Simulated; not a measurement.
A run of the program is set up as follows.

Contents of input.yaml:

```yaml
crystal:
  lattice:
    - [-3.045603, 3.045603, 1.55941]
    - [3.045603, -3.045603, 1.55941]
    - [3.045603, 3.045603, -1.55941]
  atoms:
    - { symbol: Hg, position: [0.758644, 0.254325, 0.504302] }
    - { symbol: Te, position: [-0.004947, -0.003037, -0.001752] }
hamiltonian:
  xc: pbe
  pseudopotentials: { kind: paw }
kpoints:
  mp_grid: { grid: [10, 10, 10] }
scf:
  occupations: { method: fermi_dirac, width: 0.05 }
output:
  forces: true
  stress: true
  eigenvalues: true
  write_density: true
  write_potential: true
  elf: true
  volumetric_format: npy
```

Potentials or basis: built-in PAW.

The run is started by

```console
$ dft run input.yaml --threads 2 --pin off --max-ram 5120MiB --backend cpu --events-out ev --progress --plain --runs-dir out
```

Estimate the band gap on the k mesh.

none (metal or under the smearing width).

What does it give for the pressure?

0.0 GPa.

Estimate the largest force.

0.050 eV/Å.

Stress tensor (GPa, compression positive):
```
-1.56  0.00  0.00
 0.00 -1.46 -0.02
 0.00 -0.02  2.99
```

Spin-orbit coupling is left out, which matters for the levels of Hg, Te.

The PBE single point behind this (2 atoms in its input) took 16 s of wall time on 2 threads of Intel Xeon 6975P-C (Granite Rapids), with a peak memory of 0.87 GiB. The host was shared with other jobs. The program was a development build.
